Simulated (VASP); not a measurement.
Wanted: the native input for a VASP 6.6.1 run.

```yaml
Task: relaxation of cell and atoms
Functional: PBE
Potentials_or_basis: VASP PAW PBE potentials, release 64 (Al, O)
Cutoff: 580 eV
k_mesh: 7 × 7 × 7
Occupations: fermi-dirac, width 0.05 eV
Spin: no spin polarisation
Further_INCAR_settings: ALGO = Fast; EDIFF = 1e-06; IBRION = 2; EDIFFG = -0.02; NSW = 60; ISIF = 3
```

The structure of Al2O3 lies in POSCAR:

```
Al2O3
1.0
    2.3988000139      1.3849478338      4.4627087000
   -2.3988000139      1.3849478338      4.4627087000
    0.0000000000     -2.7698956675      4.4627087000
Al O
4 6
Direct
    0.6931981500      0.6931981500      0.6931981500
    0.3068018500      0.3068018500      0.3068018500
    0.5000000000      0.5000000000      0.5000000000
    0.0000000000      0.0000000000      0.0000000000
    0.1079725200      0.3960377100      0.7203614700
    0.2796385300      0.8920274800      0.6039622900
    0.6039622900      0.2796385300      0.8920274800
    0.3960377100      0.7203614700      0.1079725200
    0.7203614700      0.1079725200      0.3960377100
    0.8920274800      0.6039622900      0.2796385300
```

Measurements of this composition are mostly on another form, of space group No. 167.

One way to write it, as run:

INCAR

```
PREC = Accurate ; ENCUT = 580
EDIFF = 1E-6 ; ISMEAR = -1
SIGMA = 0.05 ; LREAL = False
LASPH = True ; NELM = 80
ALGO = Fast ; ISIF = 3
LWAVE = False ; LCHARG = False
GGA = PE ; IBRION = 2
NSW = 60 ; EDIFFG = -0.02
```

KPOINTS

```
regular mesh
0
Gamma
  7 7 7
```

Potentials or basis: VASP PAW PBE potentials, release 64 (Al, O).

Launch:

```console
$ cat potpaw_PBE.64/Al/POTCAR potpaw_PBE.64/O/POTCAR > POTCAR
$ mpirun -np 1 vasp_std > vasp.out
```

Results of the run:

The relaxed volume is 9.20 Å³/atom. The relaxed cell is a = 5.315 Å, b = 5.315 Å, c = 5.315 Å, α = 54.27°, β = 54.27°, γ = 54.27°. The space group after relaxing (to 0.05 Å) is R-3 (No. 148) and the energy gained by relaxing is 7.2 meV/atom. The ionic steps are 6 and the pressure after relaxing is 0.0 GPa. The largest force after relaxing is 0.019 eV/Å and the band gap on the k mesh is 5.67 eV, indirect (least direct gap 5.69 eV).

Caveat: an odd mesh through Γ misses points on the zone boundary, where band edges often lie.

It took 6.8 min on 1 thread of Intel(R) Xeon(R) 6975P-C (Granite Rapids), with other jobs on the host, peak memory 0.35 GiB.
